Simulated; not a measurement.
## Relaxing MoPt$_{2}$

All numbers below come from DFT PBE, scalar-relativistic, plane waves, PAW. Settings: 420 eV cutoff, 18×18×18 k-mesh, Gaussian smearing of 0.10 eV, no spin polarisation.

What was changed in Pt2W: W → Mo on all its sites, cell and atoms relaxed.

Spin–orbit coupling is left out, which can shift energies with elements as heavy as these.

Input:

```yaml
crystal:
  lattice:
    - [-1.3909392952, 1.9846205458, 4.1820142067]
    - [1.3909392952, -1.9846205458, 4.1820142067]
    - [1.3909392952, 1.9846205458, -4.1820142067]
  atoms:
    - { symbol: Pt, position: [0.6631004871, 0.6631004871, 0.0] }
    - { symbol: Pt, position: [0.3368995129, 0.3368995129, 0.0] }
    - { symbol: Mo, position: [0.0, 0.0, 0.0] }
basis:
  ecutwfc: 420
kpoints:
  mp_grid: { grid: [18, 18, 18] }
hamiltonian:
  xc: pbe
scf:
  occupations: { method: gaussian, width: 0.1 }
output:
  forces: true
  stress: true
  eigenvalues: true
relax:
  adjacent_minimum: "off"
  f_tol: 0.01
  max_steps: 60
  cell: { stress_tol: 0.1 }
```

F is the free energy. Steps run on the plane waves of an earlier cell, but the last one, and at times one on the way, on a freshly chosen basis, so a repeated geometry can differ a little in energy.

Steps:

```csv
step,F − F(1) (eV),largest force component (eV/Å),V (Å³/atom),P (GPa)
1,0.0000,0.010,15.393,-0.05
2,-0.0001,0.008,15.382,0.10
3,-0.0001,0.000,15.390,-0.03
4,-0.0001,0.000,15.390,-0.03
```

Relaxed structure:

```
CELL_PARAMETERS angstrom
-1.38925 1.98749 4.18035
1.38925 -1.98749 4.18035
1.38925 1.98749 -4.18035
ATOMIC_POSITIONS crystal
Pt 0.66318 0.66318 0.00000
Pt 0.33682 0.33682 0.00000
Mo 0.00000 0.00000 0.00000
```

It takes space group Immm (No. 71, orthorhombic). The conventional cell has a = 2.779 Å, b = 3.975 Å, c = 8.361 Å, α = 90.00°, β = 90.00°, γ = 90.00°. Around Pt (site symmetry mm2) lie 7 Pt at 2.73 to 2.83 Å and 5 Mo at 2.78 to 2.82 Å. Around Mo (site symmetry mmm) lie 2 Mo at 2.78 Å and 10 Pt at 2.78 to 2.82 Å.

The run converged. The run took roughly 100 core-seconds.